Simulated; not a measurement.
A 4-atom cell of Sr2NCl started from a crystallographic database, relaxed with r2SCAN. The symmetry is R-3m (No. 166, trigonal); conventional cell a = 3.889 Å, c = 21.102 Å, 23.03 Å³ an atom. Sr is surrounded by 3 N at 2.61 Å and 3 Cl at 3.13 Å; N is surrounded by 6 Sr at 2.61 Å; Cl is surrounded by 6 Sr at 3.13 Å.

```
Sr N Cl
1.0
     1.94426    1.12252    7.03393
    -1.94426    1.12252    7.03393
     0.00000   -2.24503    7.03393
Sr N Cl
2 1 1
Cartesian
  0.0000 0.0000 4.8576
  0.0000 0.0000 16.2442
  0.0000 0.0000 10.5509
  0.0000 0.0000 0.0000
```

3 runs of the program on this cell differ in the functional (and in the settings that go with it). Levels are in eV from each run's valence top; v1 is the last filled band, c1 the first empty one.

Run A, mean stress 0.0 GPa (compression positive):

| point | v5 | v3 | v1 | c1 | c2 | c3 |
| --- | --- | --- | --- | --- | --- | --- |
| Γ | -4.12 | -0.91 | -0.18 | 2.53 | 3.96 | 4.75 |
| T | -4.10 | -1.33 | -0.26 | 3.48 | 4.30 | 4.97 |
| H₂ | -5.08 | -0.45 | -0.05 | 3.93 | 3.98 | 5.05 |
| L | -4.96 | -1.03 | -0.05 | 3.04 | 4.02 | 5.11 |

Run B, mean stress -3.7 GPa (compression positive):

| point | v5 | v3 | v1 | c1 | c2 | c3 |
| --- | --- | --- | --- | --- | --- | --- |
| Γ | -3.65 | -0.92 | -0.18 | 1.86 | 3.48 | 4.27 |
| T | -3.64 | -1.43 | -0.27 | 2.90 | 3.73 | 4.43 |
| H₂ | -4.65 | -0.50 | -0.05 | 3.44 | 3.54 | 4.55 |
| L | -4.52 | -1.12 | -0.06 | 2.59 | 3.56 | 4.57 |

Run C, mean stress +1.0 GPa (compression positive):

| point | v5 | v3 | v1 | c1 | c2 | c3 |
| --- | --- | --- | --- | --- | --- | --- |
| Γ | -3.78 | -0.90 | -0.17 | 2.05 | 3.64 | 4.36 |
| T | -3.77 | -1.37 | -0.26 | 3.12 | 3.83 | 4.53 |
| H₂ | -4.73 | -0.48 | -0.05 | 3.53 | 3.65 | 4.62 |
| L | -4.62 | -1.07 | -0.06 | 2.67 | 3.72 | 4.68 |

Question: Match the runs to LDA, PBE, r2SCAN.

Answer: A is r2SCAN, B is LDA, C is PBE. In order of the gap: LDA 1.79, PBE 1.91, r2SCAN 2.21 eV. The stress vanishes for r2SCAN, which relaxed the cell.

Spin-unpolarised throughout; all numbers are computed.

Wall-clock times with 4 atoms in the input: LDA single point, 3.5 s; PBE band structure, 4.8 s; r2SCAN single point, 10 s; PBE relaxation, 15 s; r2SCAN relaxation, 52 s. They ran on 2 threads of Arm Neoverse V2. Launch command: `dft run input.yaml --threads 2 --pin off --max-ram 2211MiB --backend cpu --events-out ev --progress --plain --runs-dir out`. Each time covers all that its run computed. The hosts were shared, and the program was a development build.
